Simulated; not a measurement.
**Te2Rh, one cell by several methods**

```xyz
3
Lattice="3.9376 0.0000 0.0000 -1.9688 3.4101 0.0000 0.0000 0.0000 5.5126" Properties=species:S:1:pos:R:3 pbc="T T T"
Te    0.0000    2.2734    1.3708
Te    1.9688    1.1367    4.1417
Rh    0.0000    0.0000    0.0000
```

Atoms are numbered in the order listed.

The cell is the one relaxed in the Materials Project (mp-228), not relaxed further here; entries there can be hypothetical.

Spin polarisation is left out, and whether a magnetic state lies lower isn't shown here.

Spin–orbit coupling is left out, though it moves levels of the heavy atoms by tenths of an eV or more.

Levels of theory: DFT, r2SCAN, PAW with the program's default frozen-core files, scalar-relativistic; DFT, r2SCAN, all-electron LAPW, scalar-relativistic.

For PAW: a Γ-centred 11×11×7 k mesh, Fermi–Dirac smearing of 0.05 eV, cutoff 500 eV, no spin polarisation; the PAW files were made with PBE, and the program remakes their frozen cores for this functional. LAPW targets a basis error of 0.5 meV/atom. The runs share mesh, smearing and spin set-up. Plane-wave (PAW) pressures include the program's estimate of the Pulay term.

Stress and pressure are positive in compression.

Levels count from the Fermi level.

PAW results:

```json
{"quantity": "pressure (GPa)", "PAW": "0.01"}
{"quantity": "stress xx (GPa)", "PAW": "-0.03"}
{"quantity": "stress zz (GPa)", "PAW": "0.10"}
{"quantity": "highest filled level at A (eV)", "PAW": "-0.035"}
{"quantity": "lowest empty level at A (eV)", "PAW": "0.061"}
{"quantity": "highest filled level at Γ (eV)", "PAW": "-1.191"}
{"quantity": "lowest empty level at Γ (eV)", "PAW": "0.515"}
{"quantity": "highest filled level at L (eV)", "PAW": "-0.205"}
{"quantity": "lowest empty level at L (eV)", "PAW": "1.789"}
```

(1) What does LAPW (all electrons) give for the same quantities?

## Answers

(1) 
| quantity | LAPW |
| --- | --- |
| pressure (GPa) | 0.01 |
| stress xx (GPa) | -0.03 |
| stress zz (GPa) | 0.10 |
| highest filled level at A (eV) | -0.037 |
| lowest empty level at A (eV) | 0.063 |
| highest filled level at Γ (eV) | -1.190 |
| lowest empty level at Γ (eV) | 0.514 |
| highest filled level at L (eV) | -0.205 |
| lowest empty level at L (eV) | 1.789 |

Time and hardware: of two timed runs behind this (inputs of 3 atoms), the shorter needed 34 s of wall time and the longer 61 s, on one thread (processor not recorded). Launch command: `dft run input.yaml --threads 1 --pin off --max-ram 4096MiB --backend cpu --events-out ev --progress --plain --runs-dir out`. The program was a development build.
